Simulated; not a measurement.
All numbers below come from DFT PBE, scalar-relativistic, plane waves, PAW.

Settings: cutoff 420 eV, Γ-centred mesh 10×10×10 on the computed 3-atom cell, Gaussian smearing of 0.05 eV; no spin polarisation.

Structure with the computed forces (eV/Å) in the last three columns:

```xyz
3
Lattice="2.0491 -2.6635 -0.1341 2.0491 2.6635 -0.1341 -1.2213 0.0000 3.4315" Properties=species:S:1:pos:R:3:forces:R:3 pbc="T T T" pressure_GPa=50.12
Hg   -0.0065    0.0000   -0.0247    2.1090    0.0000    1.1860
O     1.6001    0.0000    0.8216    3.5700    0.0000    3.9960
O     1.2832    0.0000    2.3665   -5.6790    0.0000   -5.1820
```

Stress tensor (GPa, compression positive):

```
97.56  0.00 37.29
 0.00 15.13  0.00
37.29  0.00 37.67
```

Spin–orbit coupling is left out, which can shift energies with elements as heavy as these.

Timing: the PBE single point behind this (3 atoms in its input) needed 20 s on one thread (processor not recorded). The program was a development build.
